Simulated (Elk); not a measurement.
# TlI (Pm-3m) in Elk: notebook, part 2 of 2

Elk 11.2.3 (patched build).

## (3) Equation of state, LDA, 35.51 Å³/atom (volume scaled by 0.96)

elk.in

```
tasks
  0

xctype
  3

rgkmax
  10.0

gmaxvr
  20.0

lmaxapw
  10

lmaxo
  8

nrmtscf
  1.5

nxlo
  2

lorbcnd
  .true.

nempty
  8

epspot
  1e-06

epsengy
  1e-05

maxscl
  120

stype
  3

swidth
  0.001837466

tforce
  .true.

sppath
  './'

avec
  7.82585347569 0.00000000000 0.00000000000
  0.00000000000 7.82585347569 0.00000000000
  0.00000000000 0.00000000000 7.82585347569

atoms
  2
  'Tl.in'
  1
  0.0000000000 0.0000000000 0.0000000000   0.000 0.000 0.000
  'I.in'
  1
  0.5000000000 0.5000000000 0.5000000000   0.000 0.000 0.000

ngridk
  6 6 6
```

Tl.in

```
 'Tl'                                       : spsymb
 'thallium'                                 : spname
  -81.0000                                  : spzn
   372567.9643                              : spmass
  0.222222E-06    2.8000    52.0168    700    : rminsp, rmt, rmaxsp, nrmt
  23                                        : nstsp
   1   0   1   2.00000  T                   : nsp, lsp, ksp, occsp, spcore
   2   0   1   2.00000  T
   2   1   1   2.00000  T
   2   1   2   4.00000  T
   3   0   1   2.00000  T
   3   1   1   2.00000  T
   3   1   2   4.00000  T
   3   2   2   4.00000  T
   3   2   3   6.00000  T
   4   0   1   2.00000  T
   4   1   1   2.00000  T
   4   1   2   4.00000  T
   4   2   2   4.00000  T
   4   2   3   6.00000  T
   4   3   3   6.00000  T
   4   3   4   8.00000  T
   5   0   1   2.00000  T
   5   1   1   2.00000  F
   5   1   2   4.00000  F
   5   2   2   4.00000  F
   5   2   3   6.00000  F
   6   0   1   2.00000  F
   6   1   1   1.00000  F
   1                                        : apword
    0.1500   0  F                           : apwe0, apwdm, apwve
   0                                        : nlx
   5                                        : nlorb
   0   2                                    : lorbl, lorbord
    0.1500   0  F                           : lorbe0, lorbdm, lorbve
    0.1500   1  F
   1   2                                    : lorbl, lorbord
    0.1500   0  F                           : lorbe0, lorbdm, lorbve
    0.1500   1  F
   2   2                                    : lorbl, lorbord
    0.1500   0  F                           : lorbe0, lorbdm, lorbve
    0.1500   1  F
   1   2                                    : lorbl, lorbord
    0.1500   0  F                           : lorbe0, lorbdm, lorbve
   -2.5798   0  T
   2   2                                    : lorbl, lorbord
    0.1500   0  F                           : lorbe0, lorbdm, lorbve
   -0.5217   0  T
```

I.in

```
 'I'                                        : spsymb
 'iodine'                                   : spname
  -53.0000                                  : spzn
   231332.6972                              : spmass
  0.274721E-06    2.6000    38.8784    600    : rminsp, rmt, rmaxsp, nrmt
  17                                        : nstsp
   1   0   1   2.00000  T                   : nsp, lsp, ksp, occsp, spcore
   2   0   1   2.00000  T
   2   1   1   2.00000  T
   2   1   2   4.00000  T
   3   0   1   2.00000  T
   3   1   1   2.00000  T
   3   1   2   4.00000  T
   3   2   2   4.00000  T
   3   2   3   6.00000  T
   4   0   1   2.00000  T
   4   1   1   2.00000  T
   4   1   2   4.00000  T
   4   2   2   4.00000  F
   4   2   3   6.00000  F
   5   0   1   2.00000  F
   5   1   1   2.00000  F
   5   1   2   3.00000  F
   1                                        : apword
    0.1500   0  F                           : apwe0, apwdm, apwve
   0                                        : nlx
   5                                        : nlorb
   0   2                                    : lorbl, lorbord
    0.1500   0  F                           : lorbe0, lorbdm, lorbve
    0.1500   1  F
   1   2                                    : lorbl, lorbord
    0.1500   0  F                           : lorbe0, lorbdm, lorbve
    0.1500   1  F
   2   2                                    : lorbl, lorbord
    0.1500   0  F                           : lorbe0, lorbdm, lorbve
    0.1500   1  F
   2   2                                    : lorbl, lorbord
    0.1500   0  F                           : lorbe0, lorbdm, lorbve
   -1.8184   0  T
   0   2                                    : lorbl, lorbord
    0.1500   0  F                           : lorbe0, lorbdm, lorbve
   -0.6456   0  T
```

Potentials or basis: APW+lo converged.

The run is started by

```
$ OMP_NUM_THREADS=2 elk
```

Hardware: 2 threads of Arm Neoverse V1, shared host.

Results (log left out):

```yaml
Free_energy: -745344.2465 eV
Band_gap_on_the_k_mesh: 1.33 eV, indirect (least direct gap 1.73 eV)
```

Caveat: spin-orbit coupling is left out, which as a rule narrows the gap of such compounds by several tenths of an eV; some core charge leaks from the spheres.

## (4) Equation of state, LDA, 36.25 Å³/atom (volume scaled by 0.98)

Changes to elk.in since step 3:

```diff
@@ -52,5 +52,5 @@
 avec
-  7.82585347569 0.00000000000 0.00000000000
-  0.00000000000 7.82585347569 0.00000000000
-  0.00000000000 0.00000000000 7.82585347569
+  7.87982658453 0.00000000000 0.00000000000
+  0.00000000000 7.87982658453 0.00000000000
+  0.00000000000 0.00000000000 7.87982658453
```

Tl.in is that of step 3.

I.in is that of step 3.

The run is started by

```
$ OMP_NUM_THREADS=2 elk
```

It converged, with:

```
Free energy            : -745344.2320 eV
Band gap on the k mesh : 1.40 eV, indirect (least direct gap 1.77 eV)
```

Caveat: spin-orbit coupling is left out, which as a rule narrows the gap of such compounds by several tenths of an eV; some core charge leaks from the spheres.

## (5) Equation of state, LDA, 36.99 Å³/atom

Changes to elk.in since step 4:

```diff
@@ -52,5 +52,5 @@
 avec
-  7.87982658453 0.00000000000 0.00000000000
-  0.00000000000 7.87982658453 0.00000000000
-  0.00000000000 0.00000000000 7.87982658453
+  7.93307027118 0.00000000000 0.00000000000
+  0.00000000000 7.93307027118 0.00000000000
+  0.00000000000 0.00000000000 7.93307027118
```

Tl.in is that of step 4.

I.in is that of step 4.

The run is started by

```
$ OMP_NUM_THREADS=2 elk
```

Hardware: 2 threads of Arm Neoverse V1, shared host.

It converged, with:

```
Free energy            : -745344.2139 eV
Band gap on the k mesh : 1.47 eV, indirect (least direct gap 1.82 eV)
```

Caveat: spin-orbit coupling is left out, which as a rule narrows the gap of such compounds by several tenths of an eV; some core charge leaks from the spheres.

## (6) Equation of state, LDA, 37.73 Å³/atom (volume scaled by 1.02)

Changes to elk.in since step 5:

```diff
@@ -52,5 +52,5 @@
 avec
-  7.93307027118 0.00000000000 0.00000000000
-  0.00000000000 7.93307027118 0.00000000000
-  0.00000000000 0.00000000000 7.93307027118
+  7.98560869144 0.00000000000 0.00000000000
+  0.00000000000 7.98560869144 0.00000000000
+  0.00000000000 0.00000000000 7.98560869144
```

Tl.in is that of step 5.

I.in is that of step 5.

Potentials or basis: APW+lo converged.

The run is started by

```
$ OMP_NUM_THREADS=2 elk
```

It converged, with:

* Free energy: -745344.1928 eV
* Band gap on the k mesh: 1.53 eV, indirect (least direct gap 1.86 eV)

Caveat: spin-orbit coupling is left out, which as a rule narrows the gap of such compounds by several tenths of an eV; some core charge leaks from the spheres.

## (7) Equation of state, LDA, 38.47 Å³/atom (volume scaled by 1.04)

Changes to elk.in since step 6:

```diff
@@ -52,5 +52,5 @@
 avec
-  7.98560869144 0.00000000000 0.00000000000
-  0.00000000000 7.98560869144 0.00000000000
-  0.00000000000 0.00000000000 7.98560869144
+  8.03746474634 0.00000000000 0.00000000000
+  0.00000000000 8.03746474634 0.00000000000
+  0.00000000000 0.00000000000 8.03746474634
```

Tl.in is that of step 6.

I.in is that of step 6.

The run is started by

```
$ OMP_NUM_THREADS=2 elk
```

Results (log left out):

| Property | Result |
| --- | --- |
| Free energy | -745344.1691 eV |
| Band gap on the k mesh | 1.60 eV, indirect (least direct gap 1.89 eV) |

Caveat: spin-orbit coupling is left out, which as a rule narrows the gap of such compounds by several tenths of an eV; some core charge leaks from the spheres.

## (8) Equation of state, LDA, 39.21 Å³/atom (volume scaled by 1.06)

Changes to elk.in since step 7:

```diff
@@ -52,5 +52,5 @@
 avec
-  8.03746474634 0.00000000000 0.00000000000
-  0.00000000000 8.03746474634 0.00000000000
-  0.00000000000 0.00000000000 8.03746474634
+  8.08866016962 0.00000000000 0.00000000000
+  0.00000000000 8.08866016962 0.00000000000
+  0.00000000000 0.00000000000 8.08866016962
```

Tl.in is that of step 7.

I.in is that of step 7.

The run is started by

```
$ OMP_NUM_THREADS=2 elk
```

The run converged. Its results:

| Property | Result |
| --- | --- |
| Free energy | -745344.1430 eV |
| Band gap on the k mesh | 1.65 eV, indirect (least direct gap 1.93 eV) |

Caveat: spin-orbit coupling is left out, which as a rule narrows the gap of such compounds by several tenths of an eV; some core charge leaks from the spheres.

## (9) Equation of state, LDA

Potentials or basis: APW+lo converged.

No new run: the results of the series are fitted here.

What came out:

* Equilibrium volume: 33.55 Å³/atom (rough: see the caveat)
* Bulk modulus: 28 GPa (rough)

Energy against volume, from the lowest point:
```tsv
volume (Å³/atom)	energy (meV/atom)
34.772	0.00
35.511	5.27
36.251	12.56
36.991	21.61
37.731	32.15
38.471	44.00
39.211	57.06
```

Caveat: the minimum lies near or beyond the end of the volumes run. The run has no spin-orbit coupling, so splittings on I, Tl are missing.
